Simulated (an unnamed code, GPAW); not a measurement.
This is a calculation of HgTe for GPAW 26.7.0 (ASE script). Atoms were shifted at random by some hundredths of an Å from the given cell, which wasn't relaxed again for these runs. The cell comes from a database or a generator and needn't be the stable form of this composition.

File run.py:

```python
from ase import Atoms
from ase.dft.bandgap import bandgap
from ase.io import write
from ase.units import GPa
from gpaw import GPAW, PW, setup_paths

setup_paths.insert(0, '.')

atoms = Atoms(['Hg', 'Hg', 'Te', 'Te'],
              cell=[[2.992518, -3.466929, 0.0],
                    [2.992518, 3.466929, 0.0],
                    [0.0, 0.0, 5.798157]],
              scaled_positions=[[0.649888, 0.352211, 0.249623],
                                [0.340301, 0.657659, 0.754835],
                                [0.217192, 0.786952, 0.256025],
                                [0.792227, 0.226568, 0.752987]],
              pbc=True)

calc = GPAW(mode=PW(600),
            xc='PBEsol',
            kpts={'size': (6, 6, 5), 'gamma': True},
            occupations={'name': 'fermi-dirac', 'width': 0.05},
            nbands=31,
            convergence={'density': 1e-05, 'energy': 1e-05},
            maxiter=150,
            txt='gpaw.txt')
atoms.calc = calc
energy = atoms.get_potential_energy()
forces = atoms.get_forces()
stress = atoms.get_stress()
calc.write('gs.gpw')
write('result.traj', atoms)
print(f'Energy: {energy:.6f} eV')
print('Forces (eV/A):')
print(forces.round(4))
print('Stress (GPa):', (stress / GPa).round(3))
print('Fermi level:', round(calc.get_fermi_level(), 4), 'eV')
print(f'Gap: {bandgap(calc)[0]:.4f} eV, direct: {bandgap(calc, direct=True)[0]:.4f} eV')
```

Potentials or basis: PAW data sets generated in the run's folder for this functional, pw.

Run with:

```bash
$ gpaw-setup -f PBEsol Hg Te
$ OMP_NUM_THREADS=1 python run.py
```

Task: What does the same run look like in the unnamed code? Potentials or basis there: all-electron LAPW, scalar-relativistic.

Result: As run (cutoffs and basis follow the program's own potentials, and thresholds, step limits or extra output files can differ):

input.yaml

```yaml
crystal:
  lattice:
    - [2.992518, -3.466929, 0.0]
    - [2.992518, 3.466929, 0.0]
    - [0.0, 0.0, 5.798157]
  atoms:
    - { symbol: Hg, position: [0.649888, 0.352211, 0.249623] }
    - { symbol: Hg, position: [0.340301, 0.657659, 0.754835] }
    - { symbol: Te, position: [0.217192, 0.786952, 0.256025] }
    - { symbol: Te, position: [0.792227, 0.226568, 0.752987] }
kpoints:
  mp_grid: { grid: [6, 6, 5] }
scf:
  occupations: { method: fermi_dirac, width: 0.05 }
hamiltonian:
  xc: pbesol
  pseudopotentials: { kind: all_electron, lapw: { basis_error: 0.001 } }
output:
  forces: true
  stress: true
  eigenvalues: true
  populations: true
```

Potentials or basis: all-electron LAPW, scalar-relativistic.

Run with:

```sh
$ dft run input.yaml --threads 2 --pin off --max-ram 8192MiB --backend cpu --events-out ev --progress --plain --runs-dir out
```

Both were run:

|  | GPAW | unnamed code |
| --- | --- | --- |
| Pressure | -3.3 GPa | -3.3 GPa |
| Largest force | 0.283 eV/Å | 0.276 eV/Å |

Where the unnamed code's input types no cutoff or centring, it takes its own default and a Γ-centred mesh.

Pressure is positive in compression.

Wall times with 4 atoms in the input: PBEsol single point in the unnamed code, 2 min on 2 threads of Arm Neoverse V2. The times give a sense of scale. The hosts were shared, so the times are rough. The unnamed code was a development build.
